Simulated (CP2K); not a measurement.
Wanted: the native input for a CP2K 2026.2 run.

```yaml
Task: band structure
Functional: SCAN
Potentials_or_basis: POTENTIAL_UZH Sn GTH-SCAN-q4, Cd GTH-SCAN-q12, As GTH-SCAN-q5; TZVP-MOLOPT-SCAN-GTH basis
Density_cutoff: 9184 eV
k_mesh: 6 × 6 × 6
Occupations: fermi-dirac, width 0.05 eV
Spin: no spin polarisation
SCF_solver: diagonalisation with k points
Quickstep_method: GPW
EPS_DEFAULT: 1.0E-9
EPS_SCF: 1.0E-6
MAX_SCF: 100
SCF_GUESS: ATOMIC
k_points_reduced_by_the_point_group: yes
Mesh_centred_on_Gamma: yes
CHOLESKY: OFF
EPS_EIGVAL: 1.0E-7
MIXING_METHOD: BROYDEN_MIXING
MIXING_ALPHA: 0.4
NBUFFER: 8
NGRIDS: 5
Basis_sets: Sn TZVP-MOLOPT-SCAN-GTH-q4, Cd TZVP-MOLOPT-SCAN-GTH-q12, As TZVP-MOLOPT-SCAN-GTH-q5
Potentials: Sn GTH-SCAN-q4 of POTENTIAL_UZH, Cd GTH-SCAN-q12 of POTENTIAL_UZH, As GTH-SCAN-q5 of POTENTIAL_UZH
ADDED_MOS: "[22]"
Points_a_segment_of_the_path_NPOINTS: 8
Bands_added_on_the_path: 6
MPI_ranks: 3
REL_CUTOFF_Ry: 60 Ry
MIXING_BETA_1/bohr: 1.5 1/bohr
CUTOFF_of_the_grids: 675 Ry
```

CdSnAs2:

```
Sn Cd As
1.0
     7.42574    0.00000    0.00000
     2.33878    7.04782    0.00000
    -4.88226   -3.52391    4.34594
Sn Cd As
2 2 4
Cartesian
  4.8823 3.5239 0.0000
  1.1694 3.5239 2.1730
  3.7129 0.0000 2.1730
  0.0000 0.0000 0.0000
  7.3628 2.6593 0.0202
  -1.2088 -0.8973 2.1931
  -0.0394 2.6266 4.3258
  3.6499 2.6593 2.1528
```

The cell is a database's computed one.

These files were run (other wordings do the same):

cdsnas2_bands.inp

```
&GLOBAL
  PROJECT cdsnas2_bands
  RUN_TYPE ENERGY_FORCE
  PRINT_LEVEL LOW
&END GLOBAL
&FORCE_EVAL
  METHOD QS
  STRESS_TENSOR ANALYTICAL
  &DFT
    BASIS_SET_FILE_NAME BASIS_MOLOPT_UZH
    POTENTIAL_FILE_NAME POTENTIAL_UZH
    &MGRID
      CUTOFF 675
      REL_CUTOFF 60
      NGRIDS 5
    &END MGRID
    &QS
      METHOD GPW
      EPS_DEFAULT 1.0E-9
    &END QS
    &KPOINTS
      SCHEME MONKHORST-PACK 6 6 6
      GAMMA_CENTERED T
      SYMMETRY T
      SYMMETRY_BACKEND SPGLIB
    &END KPOINTS
    &SCF
      SCF_GUESS ATOMIC
      EPS_SCF 1.0E-6
      MAX_SCF 100
      ADDED_MOS 22
      CHOLESKY OFF
      EPS_EIGVAL 1.0E-7
      &DIAGONALIZATION ON
        ALGORITHM STANDARD
      &END DIAGONALIZATION
      &MIXING ON
        METHOD BROYDEN_MIXING
        ALPHA 0.4
        BETA 1.5
        NBUFFER 8
      &END MIXING
      &SMEAR ON
        METHOD FERMI_DIRAC
        ELECTRONIC_TEMPERATURE [K] 580.226
      &END SMEAR
    &END SCF
    &XC
      &XC_FUNCTIONAL
        &MGGA_X_SCAN
        &END MGGA_X_SCAN
        &MGGA_C_SCAN
        &END MGGA_C_SCAN
      &END XC_FUNCTIONAL
    &END XC
    &PRINT
      &KPOINTS ON
      &END KPOINTS
      &MULLIKEN ON
      &END MULLIKEN
      &MO ON
        ENERGIES T
        OCCUPATION_NUMBERS T
        &EACH
          QS_SCF 0
        &END EACH
        ADD_LAST NUMERIC
      &END MO
      &BAND_STRUCTURE
        FILE_NAME bands.bs
        ADDED_MOS 6
        &KPOINT_SET
          UNITS B_VECTOR
          NPOINTS 8
          SPECIAL_POINT GAMMA 0.00000000 0.00000000 0.00000000
          SPECIAL_POINT X 0.50000000 -0.50000000 0.00000000
          SPECIAL_POINT Y 0.50000000 -0.50000000 0.13024075
          SPECIAL_POINT S 0.31512037 -0.31512037 0.31512037
          SPECIAL_POINT GAMMA 0.00000000 0.00000000 0.00000000
          SPECIAL_POINT Z 0.50000000 0.50000000 -0.50000000
          SPECIAL_POINT S1 0.68487963 0.31512037 -0.31512037
          SPECIAL_POINT N 0.50000000 0.00000000 0.00000000
          SPECIAL_POINT P 0.75000000 -0.25000000 -0.25000000
          SPECIAL_POINT Y1 0.86975925 0.13024075 -0.50000000
          SPECIAL_POINT Z 0.50000000 0.50000000 -0.50000000
        &END KPOINT_SET
        &KPOINT_SET
          UNITS B_VECTOR
          NPOINTS 8
          SPECIAL_POINT X 0.50000000 -0.50000000 0.00000000
          SPECIAL_POINT P 0.75000000 -0.25000000 -0.25000000
        &END KPOINT_SET
      &END BAND_STRUCTURE
    &END PRINT
  &END DFT
  &SUBSYS
    &CELL
      A 7.4257413306 0.0000000000 0.0000000000
      B 2.3387847036 7.0478167130 0.0000000000
      C -4.8822630171 -3.5239083565 4.3459420195
      PERIODIC XYZ
    &END CELL
    &COORD
      SCALED
      Sn  0.5000000000 0.5000000000 0.0000000000
      Sn  0.2500000000 0.7500000000 0.5000000000
      Cd  0.7500000000 0.2500000000 0.5000000000
      Cd  0.0000000000 0.0000000000 0.0000000000
      As  0.8750000000 0.3796414100 0.0046414100
      As  0.1296414100 0.1250000000 0.5046414100
      As  0.3750000000 0.8703585900 0.9953585900
      As  0.6203585900 0.6250000000 0.4953585900
    &END COORD
    &KIND Sn
      BASIS_SET TZVP-MOLOPT-SCAN-GTH-q4
      POTENTIAL GTH-SCAN-q4
    &END KIND
    &KIND Cd
      BASIS_SET TZVP-MOLOPT-SCAN-GTH-q12
      POTENTIAL GTH-SCAN-q12
    &END KIND
    &KIND As
      BASIS_SET TZVP-MOLOPT-SCAN-GTH-q5
      POTENTIAL GTH-SCAN-q5
    &END KIND
    &PRINT
      &ATOMIC_COORDINATES ON
      &END ATOMIC_COORDINATES
      &CELL ON
      &END CELL
    &END PRINT
  &END SUBSYS
  &PRINT
    &FORCES ON
    &END FORCES
    &STRESS_TENSOR ON
    &END STRESS_TENSOR
  &END PRINT
&END FORCE_EVAL
```

Potentials or basis: POTENTIAL_UZH Sn GTH-SCAN-q4, Cd GTH-SCAN-q12, As GTH-SCAN-q5; TZVP-MOLOPT-SCAN-GTH basis.

Launch:

```sh
$ OMP_NUM_THREADS=1 mpirun -n 3 cp2k.psmp -i cdsnas2_bands.inp -o cdsnas2_bands.out
```

Results of the run:

```json
{"Pressure": "-1.9 GPa", "Largest force": "0.371 eV/Å", "Band gap along the path": "0.02 eV, direct", "Mulliken charges": "Sn +0.42; Cd +0.65; As -0.54 e"}
```

Caveat: Mulliken charges move with the basis; spin-orbit coupling is left out, which moves the levels of the heavy elements; the basis of atomic orbitals isn't converged, which shifts pressures, moduli and gaps.

Run time: 4.1 min on 3 MPI ranks on Arm Neoverse V1, on a shared host.
